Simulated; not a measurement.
**SiC with Sb replacing C: what each run costs**

SiC with Sb replacing C, cell charge -1. Cell: 48 atoms, space group P1, a = 6.152 Å, b = 9.228 Å, c = 10.096 Å, α = 90.00°, β = 90.00°, γ = 120.00°.

All runs are DFT with the program on 1 thread of Arm Neoverse V1 (aarch64; 8 cores open to the job, memory cap 3.0 GiB, no GPU), a shared host.

(1) Rank the runs by wall time, shortest first.
A. single point at relaxed positions, r2SCAN, 500 eV, 4×3×2 k-points, smearing 0.01 eV
B. single point, PBE, 420 eV, 4×3×2 k-points, smearing 0.01 eV
C. relaxation of the ions, PBE, 420 eV, 4×3×2 k-points, smearing 0.01 eV

Results:

(1) B (3.8 min, 1.3 GiB), A (6.9 min, 2.1 GiB), C (19 min, 1.5 GiB).
